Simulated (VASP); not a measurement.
# Energy difference of two geometries: which plane-wave cutoff (eV) is enough?

VASP 6.6.1, energy difference of two geometries. Wanted: energy difference within 0.5 meV/atom.

For each material the setting was tightened step by step while the others stayed fixed. A value counts as enough if it and every tighter one keep the quantity within half of the tolerance of the tightest run.

| Material | Functional | Plane-wave cutoff (eV) |
|---|---|---|
| AlAs (F-43m) | rSCAN | 240 |
| W (Fm-3m) | revPBE | 260 |
| K (Im-3m) | PBEsol | 260 |
| Mg (P6_3/mmc) | revPBE | 260 |
| BN (F-43m) | rSCAN | 460 |
| KNbO₃ (P4mm) | revPBE | 520 |
| Nb₃Sn (Pm-3n) | AM05 | 520 |
| HfO₂ (Fm-3m) | MS2 | 600 |
| PbO (P4/nmm) | AM05 | 600 |

Compounds with C, N, O or F here need 460 to 600 eV, materials without C, N, O and F 240 to 520 eV; the medians are 560 and 260 eV.

Time and hardware: 9 timed runs behind this needed 6.3 to 67 min of wall time each (median 14 min), on 1 to 8 MPI ranks of various Intel Xeon processors. The hosts were shared, so the times are rough.
